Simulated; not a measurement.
Zn2SeS:

```
CELL_PARAMETERS angstrom
1.95375 1.12800 6.38365
-1.95375 1.12800 6.38365
0.00000 -2.25600 6.38365
ATOMIC_POSITIONS crystal
Se 0.62453 0.62453 0.62453
Zn 0.49638 0.49638 0.49638
Zn 0.00374 0.00374 0.00374
S 0.12535 0.12535 0.12535
```

The cell comes from a database or a generator and needn't be the stable form of this composition.

Base run:

| Quantity | Value |
| --- | --- |
| Program | unnamed code |
| Functional | PBEsol |
| Potentials or basis | built-in PAW |
| Cutoff | 420 eV (not typed: the program's choice for these potentials) |
| k mesh | 8 × 8 × 8 |
| Occupations | fixed |
| Spin | no spin polarisation |

Its results: band gap on the k mesh 1.37 eV, direct.

The run is repeated on the same cell with these changes: occupations from fixed to fermi-dirac, width 0.05 eV; spin from no spin polarisation to spin-orbit coupling, no magnetisation; potential files from those of the base run to others of the same set. What comes out?

Band gap on the k mesh 1.26 eV, direct.

Run times: of two timed runs behind this (inputs of 4 atoms), the shorter took 82 s of wall time and the longer 2.3 min, on 2 threads of AMD EPYC 7R43 (Zen 3) or Intel Xeon Platinum 8375C (Ice Lake). Among them: PBEsol band structure with spin-orbit coupling, 82 s. The hosts were shared, and the program was a development build.
